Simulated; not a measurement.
## Gradients around a point defect in Cu2O with phosphorus replacing O

Defect: phosphorus replacing O, cell charge -1, 24 atoms; a supercell of Cu2O (cuprite type, Pn-3m) built from an entry of the Crystallography Open Database (COD), with the ions relaxed around the defect (PBE).

```cif
data_Cu16PO7
_symmetry_space_group_name_H-M 'I-43m'
_symmetry_Int_Tables_number 217
_cell_length_a 8.5200
_cell_length_b 8.5200
_cell_length_c 8.5200
_cell_angle_alpha 90.000
_cell_angle_beta 90.000
_cell_angle_gamma 90.000
loop_
_atom_site_label
_atom_site_type_symbol
_atom_site_symmetry_multiplicity
_atom_site_Wyckoff_symbol
_atom_site_fract_x
_atom_site_fract_y
_atom_site_fract_z
Cu1 Cu 8 c 0.1417 0.1417 0.1417
Cu2 Cu 24 g 0.1178 0.1178 0.6319
P P 2 a 0.0000 0.0000 0.0000
O18 O 6 b 0.0000 0.0000 0.5000
O21 O 8 c 0.2661 0.2661 0.2661
```

One atom of each set is listed; the run and its k-mesh use a cell of 24 atoms with edges of 7.38, 7.38, 7.38 Å.

All values are calculated (DFT, PBE, plane waves and PAW, scalar-relativistic, 420 eV cutoff, Γ-centred 3×3×3 k-points, Fermi–Dirac smearing 0.01 eV, cell charge -1), not measured.

V_zz is the principal component of the electric field gradient with the largest magnitude, η = (V_xx − V_yy)/V_zz and C_Q = eQV_zz/h.

Moments used: Q(63Cu) = -220.0 mb; Q(17O) = -25.58 mb. A dash for C_Q marks nuclei without such a moment.

The last gradient column comes from a run on the pure host: its own cell of 6 atoms at the same lattice, PBE, 8×8×8 k-points, ions relaxed with PBE. Small differences can come from the two k-meshes. Its pressure is 3 GPa.

Q: What gradients do the nuclei at and around the defect feel?

A: The run is not spin-polarised.

```
site  atoms alike  distance (Å)  V_zz (10²¹ V/m²)     η  C_Q (MHz)  V_zz (η) in the pure host
   P            1          0.00              0.00     –          –                     O 0.00
 Cu1            4          2.09             -9.19  0.00       48.9               -5.30 (0.00)
 Cu2           12          3.44             -6.95  0.31       37.0               -5.30 (0.00)
 O21            4          3.45             -2.91  0.00       1.80                       0.00
 O18            3          4.26              0.32  0.00     -0.201                       0.00
```

Against the pure host, among the host's own atoms, the gradient tensor moves most on Cu1 at 2.09 Å, by 3.89 along its most changed direction (V_zz from -5.30 to -9.19); on O18, the farthest listed (4.26 Å), it moves by 0.32.

The impurity has 4 Cu at 2.09 Å.

The defect repeats with the cell of 24 atoms, so it feels its images. O18 lies about as near to a second image as to the first, so V_zz and η there (zeros too) aren't those beside a lone defect. The relaxation keeps the site symmetry -43m of the start, so the impurity can't leave its site; a start off the site could end lower. A uniform background compensates the cell's charge. Semilocal functionals underestimate gradients at Cu(I) with two or three neighbours, in Cu₂O by a fifth to nearly a half. With a gap of 0.7 eV on this mesh, small gradients can still move by 0.1 × 10²¹ V/m² or more as the k-mesh gets denser. The cell keeps the host's lattice, and with the defect in it the PBE pressure is 11 GPa (in a charged cell this depends on the convention for the mean potential).

Of two timed runs behind this (inputs of 6 to 24 atoms), the shorter needed 25 s of wall time and the longer 3.6 min, on one thread of Arm Neoverse N1 or Arm Neoverse V2. Launch command: `dft run input.yaml --threads 1 --pin off --max-ram 3072MiB --backend cpu --events-out ev --progress --plain --runs-dir out`. The machines were shared with other jobs. The program was a development build.
